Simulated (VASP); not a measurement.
TiS2:

```
CELL_PARAMETERS angstrom
3.41200 0.00000 0.00000
-1.70600 2.95488 0.00000
0.00000 0.00000 5.69500
ATOMIC_POSITIONS crystal
Ti 0.00000 0.00000 0.00000
S 0.66667 0.33333 0.75000
S 0.33333 0.66667 0.25000
```

| Item | Value |
| --- | --- |
| Program | VASP 6.6.1 |
| Task | single point |
| Functional | PBE |
| Potentials or basis | VASP PAW PBE potentials, release 64 (Ti_sv, S) |
| Cutoff | 520 eV |
| k mesh | 9 × 9 × 5 |
| Occupations | fermi-dirac, width 0.05 eV |
| Spin | no spin polarisation |

On this cell: pressure 0.3 GPa; largest force 0.128 eV/Å; band gap on the k mesh none (metal or under the smearing width).

The same run follows on a disturbed copy (atoms moved at random, drawn with an rms of 0.05 Å):

```
CELL_PARAMETERS angstrom
3.41200 0.00000 0.00000
-1.70600 2.95488 0.00000
0.00000 0.00000 5.69500
ATOMIC_POSITIONS crystal
Ti 0.01780 0.99727 0.99978
S 0.66940 0.33265 0.74946
S 0.33983 0.65953 0.25554
```

**Question.** What does the disturbed cell give?

**Answer.** The energy (extrapolated to zero smearing) moves by +4.2 meV/atom; pressure -0.6 GPa; largest force 0.448 eV/Å; band gap on the k mesh none (metal or under the smearing width).

Forces in eV/Å, atoms in the order of the input:
```
Ti  -0.064 -0.008  0.216
S    0.113 -0.047  0.225
S   -0.049  0.055 -0.442
```

Stress tensor (GPa, compression positive):
```
-0.78  0.19 -0.62
 0.19 -0.60  0.38
-0.62  0.38 -0.40
```

Of two timed runs behind this (PBE single point; inputs of 3 atoms), the shorter needed 49 s of wall time and the longer 3.2 min, on one MPI rank of Intel Xeon Platinum 8488C (Sapphire Rapids). Launch command: `mpirun -np 1 vasp_std > vasp.out`. The hosts were shared, so the times are rough.
